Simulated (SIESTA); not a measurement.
SnS: equation of state with LDA

Crystal: SnS.

```
Sn S
1.0
    11.20000    0.00000    0.00000
     0.00000    3.98700    0.00000
     0.00000    0.00000    4.33400
Sn S
4 4
Direct
  0.88060 0.75000 0.88020
  0.61940 0.25000 0.38020
  0.38060 0.75000 0.61980
  0.11940 0.25000 0.11980
  0.14920 0.75000 0.52070
  0.35080 0.25000 0.02070
  0.64920 0.75000 0.97930
  0.85080 0.25000 0.47930
```

```
Program             : SIESTA 5.4.2
Task                : equation of state
Functional          : LDA
Potentials or basis : PseudoDojo 0.4 standard (LDA files)
Basis               : DZP (energy shift 0.003 Ry; two zetas on semicore shells)
Grid cutoff         : 500 Ry
Energy shift        : 0.003 Ry
k mesh              : 3 × 7 × 6
Occupations         : fermi-dirac, width 0.05 eV
Spin                : no spin polarisation
```

The equilibrium volume is 23.73 Å³/atom. The bulk modulus at fixed shape and positions is 64 GPa and the pressure derivative of the bulk modulus is 4.1.

Energy against volume, from the lowest point:
```
volume (Å³/atom)  energy (meV/atom)
          22.740               8.85
          23.224               2.23
          23.708               0.00
          24.192               1.77
          24.675               7.11
          25.159              15.69
          25.643              27.19
```

All runs of the series together: 11 min on 1 thread of Arm Neoverse V2, with other jobs on the host.

Caveat: the cell was scaled at fixed shape and fractional positions, which overstates the stiffness of a crystal with free parameters, most of all of layers and chains; the basis of atomic orbitals isn't converged, which shifts pressures, moduli and gaps.
